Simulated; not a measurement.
NiI2, 3 atoms in the cell. It takes space group R-3m (No. 166, trigonal). The conventional cell has a = 3.892 Å, b = 3.892 Å, c = 19.634 Å, α = 90.00°, β = 90.00°, γ = 120.00°. I (site symmetry 3m) is surrounded by 3 Ni at 2.78 Å. Around Ni (site symmetry -3m) lie 6 I at 2.78 Å. 

```yaml
Program: an electronic-structure code
Task: single point
Functional: PBEsol
Potentials_or_basis: built-in PAW
Cutoff: "420 eV (not typed: the program's choice for these potentials)"
k_mesh: 8 × 8 × 8
Occupations: fermi-dirac, width 0.05 eV
Spin: collinear spin, ferromagnetic start
Starting_moments: "[0.0, 0.0, 1.0] μB"
```

Potentials or basis: built-in PAW.

Launch:

```sh
$ dft run input.yaml --threads 2 --pin off --max-ram 5632MiB --backend cpu --events-out ev --progress --plain --runs-dir out
```

Hardware: 2 threads of AMD EPYC 7R43 64-Core Processor (Zen 3) (shared host).

Question: How long does it take, and how much memory?

Answer: Wall time 13 s on 2 threads of AMD EPYC 7R43 64-Core Processor (Zen 3), with other jobs on the host, peak memory 0.61 GiB. Counts: scf iterations 16, plane waves 1713, k points 65, bands 32.
